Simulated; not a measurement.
## ZrGeS under strain

Computed with DFT PBEsol, scalar-relativistic, plane waves, PAW. Run with 420 eV cutoff, 10×10×6 k-mesh, Gaussian smearing of 0.10 eV, no spin polarisation.

The relaxed crystal:

```xyz
6
Lattice="3.6001 0.0000 0.0000 0.0000 3.6001 0.0000 0.0000 0.0000 7.9958" Properties=species:S:1:pos:R:3 pbc="T T T"
Zr    0.0000    1.8000    2.2112
Zr    1.8000    0.0000    5.7847
Ge    0.0000    0.0000    0.0000
Ge    1.8000    1.8000    0.0000
S     0.0000    1.8000    4.9586
S     1.8000    0.0000    3.0373
```

Deformation: biaxial strain in the a-b plane, with the length and tilt of c and the atoms relaxed, all within the symmetry that the strain leaves. Energies are extrapolated to zero smearing.

```
strain (%)  ΔE (meV/atom) a (Å) b (Å) c (Å)
      -3.0           29.2  3.492  3.492  8.163
      -2.0           12.6  3.528  3.528  8.100
      -1.0            3.0  3.564  3.564  8.046
      +0.0            0.0  3.600  3.600  7.996
      +1.0            3.1  3.636  3.636  7.952
      +2.0           11.8  3.672  3.672  7.910
      +3.0           25.7  3.708  3.708  7.869
```

**Question.** What stiffness (1/V) d²E/dε² at zero strain does a cubic fit over all points give?

**Answer.** A cubic fit gives (1/V) d²E/dε² = 566 GPa at zero strain (twice the biaxial modulus).

**Question.** How does the free axis c answer a small strain?

**Answer.** Between the innermost points its strain is -0.58 times the applied one.

Cost: 7 runs of about 10 core-minutes in all, on Arm Neoverse V2 (shared hosts).